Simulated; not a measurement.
**LiBr: the effect of functional**

LiBr:

```
Br Li
1.0
     0.00000    2.75065    2.75065
     2.75065    0.00000    2.75065
     2.75065    2.75065    0.00000
Br Li
1 1
Direct
  0.50000 0.50000 0.50000
  0.00000 0.00000 0.00000
```

Alike in all runs:

| Quantity | Value |
| --- | --- |
| Program | unnamed code |
| Task | single point |
| Potentials or basis | all-electron PAW datasets made for the crystal |
| k mesh | 6 × 6 × 6 |
| Occupations | fermi-dirac, width 0.05 eV |
| Spin | no spin polarisation |

```tsv
functional	cutoff	gap on the mesh (eV)	pressure (GPa)
PBEsol	180 eV (chosen from the basis error)	4.76	-1.3
HSE06	200 eV (chosen from the basis error)	6.16	-0.4
PBE0	200 eV (chosen from the basis error)	?	?
```

Q: What does the run with functional PBE0 give?

A: gap on the mesh 6.84 eV; pressure -0.5 GPa.

Time and hardware: 3 timed runs behind this (inputs of 2 atoms) took 1.5 to 22 s of wall time each, on 1 to 2 threads of AMD EPYC 7R43 (Zen 3) or Arm Neoverse V1. The hosts were shared, and the program was a development build.
